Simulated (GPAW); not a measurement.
# Rh (Fm-3m) in GPAW: notebook, part 2 of 3

GPAW 26.7.0. Earlier steps stand in the parts before.

### 4 Relaxation of cell and atoms, PBEsol+D3

Input file run.py:

```python
from ase import Atoms
from ase.calculators.mixing import SumCalculator
from ase.filters import FrechetCellFilter
from ase.io import write
from ase.optimize import BFGS
from dftd3.ase import DFTD3
from gpaw import GPAW, PW, setup_paths

setup_paths.insert(0, '.')

atoms = Atoms(['Rh'],
              cell=[[0.0, 1.89785, 1.89785],
                    [1.89785, 0.0, 1.89785],
                    [1.89785, 1.89785, 0.0]],
              scaled_positions=[[0.0, 0.0, 0.0]],
              pbc=True)

calc = GPAW(mode=PW(600),
            xc='PBEsol',
            kpts={'size': (12, 12, 12), 'gamma': True},
            occupations={'name': 'fermi-dirac', 'width': 0.05},
            nbands=16,
            convergence={'density': 1e-05, 'forces': 0.0001},
            maxiter=150,
            txt='gpaw.txt')
atoms.calc = SumCalculator([calc, DFTD3(method='pbesol', damping='d3zero')])
opt = BFGS(FrechetCellFilter(atoms), trajectory='relax.traj', logfile='-')
done = opt.run(fmax=0.02, steps=60)
calc.write('gs.gpw')
write('result.traj', atoms)
print('Converged:', done)
print('Cell:', atoms.cell.cellpar().round(4))
print('Volume:', round(atoms.get_volume(), 4))
print(atoms.get_scaled_positions().round(5))
```

Potentials or basis: PAW data sets generated in the run's folder for this functional, pw.

Run with:

```bash
$ gpaw-setup -f PBEsol Rh
$ OMP_NUM_THREADS=1 python run.py
```

gpaw.txt:

```text
__  _  _
 | _ |_)|_||  |
 |__||  | ||/\| - 26.7.0

Input parameters:
  mode=PW(ecut=600.0),
  convergence={'density': 1e-05, 'forces': 0.0001},
  kpts=MonkhorstPack(size=(12, 12, 12), gamma=True),
  maxiter=150,
  nbands=16,
  occupations=Occupations(name='fermi-dirac', width=0.05),
  xc=XC(name='PBEsol')

Diagonalizing LCAO Hamiltonian
Converting LCAO to pw mode

       Rh

Atoms  # Å, Bohr magnetons
|   | symbol |        x |        y |        z |    initial magnetic moments |
|---|--------|----------|----------|----------|-----------------------------|
| 0 |     Rh | 0.000000 | 0.000000 | 0.000000 | ( 0.0000,  0.0000,  0.0000) |

Unit cell  # Å
| periodic |        x |        y |        z |  lengths |    angles |
|----------|----------|----------|----------|----------|-----------|
|      yes | 0.000000 | 1.897850 | 1.897850 | 2.683965 | 60.000000 |
|      yes | 1.897850 | 0.000000 | 1.897850 | 2.683965 | 60.000000 |
|      yes | 1.897850 | 1.897850 | 0.000000 | 2.683965 | 60.000000 |

Number of symmetries: 48
Symmetry operations  # r_c * U_cc + t_c -> r_c
|    | kind |            matrix            |
|----|------|------------------------------|
|  0 |  σ   |  1, 0, 0,  1, 0,-1,  1,-1, 0 |
|  1 |  C2  |  1, 0, 0,  1,-1, 0,  1, 0,-1 |
|  2 |  E   |  1, 0, 0,  0, 1, 0,  0, 0, 1 |
|  3 |  σ   |  1, 0, 0,  0, 0, 1,  0, 1, 0 |
|  4 |  C4  |  1, 0,-1,  1, 0, 0,  1,-1, 0 |
|  5 |  S6  |  1, 0,-1,  1,-1, 0,  1, 0, 0 |
|  6 |  σ   |  1, 0,-1,  0, 1,-1,  0, 0,-1 |
|  7 |  C3  |  1, 0,-1,  0, 0,-1,  0, 1,-1 |
|  8 |  S6  |  1,-1, 0,  1, 0, 0,  1, 0,-1 |
|  9 |  C4  |  1,-1, 0,  1, 0,-1,  1, 0, 0 |
| 10 |  C3  |  1,-1, 0,  0,-1, 1,  0,-1, 0 |
| 11 |  σ   |  1,-1, 0,  0,-1, 0,  0,-1, 1 |
| 12 |  σ   |  0, 1, 0,  1, 0, 0,  0, 0, 1 |
| 13 |  C4  |  0, 1, 0,  0, 1,-1, -1, 1, 0 |
[... 144 lines left out ...]
SCF iterations
|iter     | |      energy | eigst |  dens |force |
|---------|-|-------------|-------|-------|------|
|iter:   1| |   -8.834917 | +0.05 |       |      |
|iter:   2| |   -8.690846 | -2.72 | -1.08 |      |
|iter:   3| |   -8.177311 | -2.03 | -1.14 |      |
|iter:   4| |   -8.172604 | -3.66 | -2.29 |      |
|iter:   5| |   -8.170832c| -3.64 | -2.48 |      |
|iter:   6| |   -8.170828c| -6.25 | -3.54 |      |
|iter:   7| |   -8.170830c| -6.45 | -3.80 |      |
|iter:   8| |   -8.170830c| -7.62c| -5.14c|      |
|iter:   9| |   -8.170830c| -8.46c| -5.80c|-23.50c|

Converged in 9 steps
Energy contributions relative to reference atoms: (reference = -130069.661446)

Energy contributions:
  Kinetic:          -5.638698
  Coulomb:           2.972705
  Zero:             -0.067787
  External:          0.000000
  Xc:               -5.432946
  Entropy:          -0.008208
  Spinorbit:         0.000000
  ----------------------------
  Free energy:      -8.174934
  Extrapolated:     -8.170830
[... 11 lines left out ...]
|          4 |         8.671 |     2.000 |
|          5 |         8.671 |     2.000 |
[... 8 lines left out ...]
|         14 |        43.903 |     0.000 |
|         15 |        44.068 |     0.000 |

No gap
No difference between direct/indirect transitions

Stress tensor  # eV/Ang^3
|         x |        y |         z |
|-----------|----------|-----------|
|  0.009003 | 0.000000 | -0.000000 |
|  0.000000 | 0.009003 |  0.000000 |
| -0.000000 | 0.000000 |  0.009003 |

Forces  # eV/Ang
|       x |        y |       z |
|---------|----------|---------|
| 0.00000 | -0.00000 | 0.00000 |  # Rh   0

Interpolating wave functions to new cell

       Rh

Atoms  # Å, Bohr magnetons
|   | symbol |         x |         y |        z |    initial magnetic moments |
|---|--------|-----------|-----------|----------|-----------------------------|
| 0 |     Rh | -0.000000 | -0.000000 | 0.000000 | ( 0.0000,  0.0000,  0.0000) |

Unit cell  # Å
| periodic |        x |         y |         z |  lengths |    angles |
|----------|----------|-----------|-----------|----------|-----------|
|      yes | 0.000000 |  1.879207 |  1.879207 | 2.657601 | 60.000000 |
|      yes | 1.879207 | -0.000000 |  1.879207 | 2.657601 | 60.000000 |
|      yes | 1.879207 |  1.879207 | -0.000000 | 2.657601 | 60.000000 |

Number of symmetries: 48
Symmetry operations  # r_c * U_cc + t_c -> r_c
|    | kind |            matrix            |
|----|------|------------------------------|
|  0 |  σ   |  1, 0, 0,  1, 0,-1,  1,-1, 0 |
|  1 |  C2  |  1, 0, 0,  1,-1, 0,  1, 0,-1 |
|  2 |  E   |  1, 0, 0,  0, 1, 0,  0, 0, 1 |
|  3 |  σ   |  1, 0, 0,  0, 0, 1,  0, 1, 0 |
|  4 |  C4  |  1, 0,-1,  1, 0, 0,  1,-1, 0 |
|  5 |  S6  |  1, 0,-1,  1,-1, 0,  1, 0, 0 |
|  6 |  σ   |  1, 0,-1,  0, 1,-1,  0, 0,-1 |
|  7 |  C3  |  1, 0,-1,  0, 0,-1,  0, 1,-1 |
|  8 |  S6  |  1,-1, 0,  1, 0, 0,  1, 0,-1 |
|  9 |  C4  |  1,-1, 0,  1, 0,-1,  1, 0, 0 |
| 10 |  C3  |  1,-1, 0,  0,-1, 1,  0,-1, 0 |
| 11 |  σ   |  1,-1, 0,  0,-1, 0,  0,-1, 1 |
| 12 |  σ   |  0, 1, 0,  1, 0, 0,  0, 0, 1 |
| 13 |  C4  |  0, 1, 0,  0, 1,-1, -1, 1, 0 |
[... 144 lines left out ...]
SCF iterations
|iter     | |      energy | eigst |  dens |force |
|---------|-|-------------|-------|-------|------|
|iter:   1| |   -8.189323 | -1.40 |       |      |
|iter:   2| |   -8.183005 | -4.75 | -1.76 |      |
|iter:   3| |   -8.162695 | -3.48 | -1.81 |      |
|iter:   4| |   -8.163256 | -4.82 | -2.67 |      |
|iter:   5| |   -8.163630c| -4.71 | -2.96 |      |
|iter:   6| |   -8.163631c| -7.04 | -3.97 |      |
|iter:   7| |   -8.163631c| -7.62c| -4.25 |      |
|iter:   8| |   -8.163631c| -9.21c| -5.81c|      |
|iter:   9| |   -8.163631c|-10.05c| -6.13c|-24.99c|

Converged in 9 steps
Energy contributions relative to reference atoms: (reference = -130069.661446)

Energy contributions:
  Kinetic:          -2.658033
  Coulomb:           0.510675
  Zero:             -0.074859
  External:          0.000000
  Xc:               -5.937545
  Entropy:          -0.007737
  Spinorbit:         0.000000
  ----------------------------
  Free energy:      -8.167500
  Extrapolated:     -8.163631
[... 11 lines left out ...]
|          4 |         9.082 |     2.000 |
|          5 |         9.082 |     2.000 |
[... 8 lines left out ...]
|         14 |        44.455 |     0.000 |
|         15 |        45.119 |     0.000 |

No gap
No difference between direct/indirect transitions

Stress tensor  # eV/Ang^3
|         x |         y |         z |
|-----------|-----------|-----------|
| -0.047592 |  0.000000 |  0.000000 |
|  0.000000 | -0.047592 |  0.000000 |
|  0.000000 |  0.000000 | -0.047592 |

Forces  # eV/Ang
|        x |       y |       z |
|----------|---------|---------|
| -0.00000 | 0.00000 | 0.00000 |  # Rh   0

Interpolating wave functions to new cell

       Rh

Atoms  # Å, Bohr magnetons
|   | symbol |         x |        y |        z |    initial magnetic moments |
|---|--------|-----------|----------|----------|-----------------------------|
| 0 |     Rh | -0.000000 | 0.000000 | 0.000000 | ( 0.0000,  0.0000,  0.0000) |

Unit cell  # Å
| periodic |         x |         y |         z |  lengths |    angles |
|----------|-----------|-----------|-----------|----------|-----------|
|      yes | -0.000000 |  1.880198 |  1.880198 | 2.659001 | 60.000000 |
|      yes |  1.880198 | -0.000000 |  1.880198 | 2.659001 | 60.000000 |
|      yes |  1.880198 |  1.880198 | -0.000000 | 2.659001 | 60.000000 |

Number of symmetries: 48
Symmetry operations  # r_c * U_cc + t_c -> r_c
|    | kind |            matrix            |
|----|------|------------------------------|
|  0 |  σ   |  1, 0, 0,  1, 0,-1,  1,-1, 0 |
|  1 |  C2  |  1, 0, 0,  1,-1, 0,  1, 0,-1 |
|  2 |  E   |  1, 0, 0,  0, 1, 0,  0, 0, 1 |
|  3 |  σ   |  1, 0, 0,  0, 0, 1,  0, 1, 0 |
|  4 |  C4  |  1, 0,-1,  1, 0, 0,  1,-1, 0 |
|  5 |  S6  |  1, 0,-1,  1,-1, 0,  1, 0, 0 |
|  6 |  σ   |  1, 0,-1,  0, 1,-1,  0, 0,-1 |
|  7 |  C3  |  1, 0,-1,  0, 0,-1,  0, 1,-1 |
|  8 |  S6  |  1,-1, 0,  1, 0, 0,  1, 0,-1 |
|  9 |  C4  |  1,-1, 0,  1, 0,-1,  1, 0, 0 |
| 10 |  C3  |  1,-1, 0,  0,-1, 1,  0,-1, 0 |
| 11 |  σ   |  1,-1, 0,  0,-1, 0,  0,-1, 1 |
| 12 |  σ   |  0, 1, 0,  1, 0, 0,  0, 0, 1 |
| 13 |  C4  |  0, 1, 0,  0, 1,-1, -1, 1, 0 |
[... 144 lines left out ...]
SCF iterations
|iter     | |      energy | eigst |  dens |force |
|---------|-|-------------|-------|-------|------|
|iter:   1| |   -8.164647 | -3.88 |       |      |
|iter:   2| |   -8.164631 | -7.25 | -3.04 |      |
|iter:   3| |   -8.164586c| -6.04 | -3.09 |      |
|iter:   4| |   -8.164588c| -7.33 | -3.94 |      |
|iter:   5| |   -8.164590c| -7.21 | -4.23 |      |
|iter:   6| |   -8.164590c| -8.30c| -5.24c|      |
|iter:   7| |   -8.164590c| -8.62c| -5.53c|-25.37c|

Converged in 7 steps
Energy contributions relative to reference atoms: (reference = -130069.661446)

Energy contributions:
  Kinetic:          -2.825044
  Coulomb:           0.648598
  Zero:             -0.074456
  External:          0.000000
  Xc:               -5.909807
  Entropy:          -0.007761
  Spinorbit:         0.000000
  ----------------------------
  Free energy:      -8.168470
  Extrapolated:     -8.164590
[... 11 lines left out ...]
|          4 |         9.060 |     2.000 |
|          5 |         9.060 |     2.000 |
[... 8 lines left out ...]
|         14 |        44.433 |     0.000 |
|         15 |        45.053 |     0.000 |

No gap
No difference between direct/indirect transitions

Stress tensor  # eV/Ang^3
|         x |         y |         z |
|-----------|-----------|-----------|
| -0.044352 | -0.000000 |  0.000000 |
| -0.000000 | -0.044352 |  0.000000 |
|  0.000000 |  0.000000 | -0.044352 |

Forces  # eV/Ang
|        x |       y |        z |
|----------|---------|----------|
| -0.00000 | 0.00000 | -0.00000 |  # Rh   0

# Writing to gs.gpw (mode='')
```

It took 33 s on 1 thread of Intel Xeon Platinum 8488C (Sapphire Rapids), shared host; peak memory 0.17 GiB.

What came out:

- Free energy: -8.6456 eV
- Relaxed volume: 13.29 Å³/atom
- Relaxed cell: a = 2.659 Å, b = 2.659 Å, c = 2.659 Å, α = 60.00°, β = 60.00°, γ = 60.00°
- Space group after relaxing (to 0.05 Å): Fm-3m (No. 225)
- Energy gained by relaxing: 10.0 meV/atom
- Ionic steps: 3
- Pressure after relaxing: 0.0 GPa
- Band gap on the k mesh: none (metal or under the smearing width)
- Dispersion energy per atom: -0.477 eV

Step by step:
| step | energy change (eV) | largest force (eV/Å) | pressure (GPa) | volume (Å³) |
| --- | --- | --- | --- | --- |
| 1 | 0.0000 | 0.0000 | -8.10 | 13.67 |
| 2 | -0.0100 | 0.0000 | 0.47 | 13.27 |
| 3 | -0.0100 | 0.0000 | -0.02 | 13.29 |

Final structure:
```
Rh
1.0
     0.00000    1.88020    1.88020
     1.88020    0.00000    1.88020
     1.88020    1.88020    0.00000
Rh
1
Direct
  0.00000 0.00000 0.00000
```

Caveat: the real-space grid changes only in steps as the cell moves; pairwise dispersion overbinds metals, which lowers pressure and volume.

(Continued in part 3 of 3.)
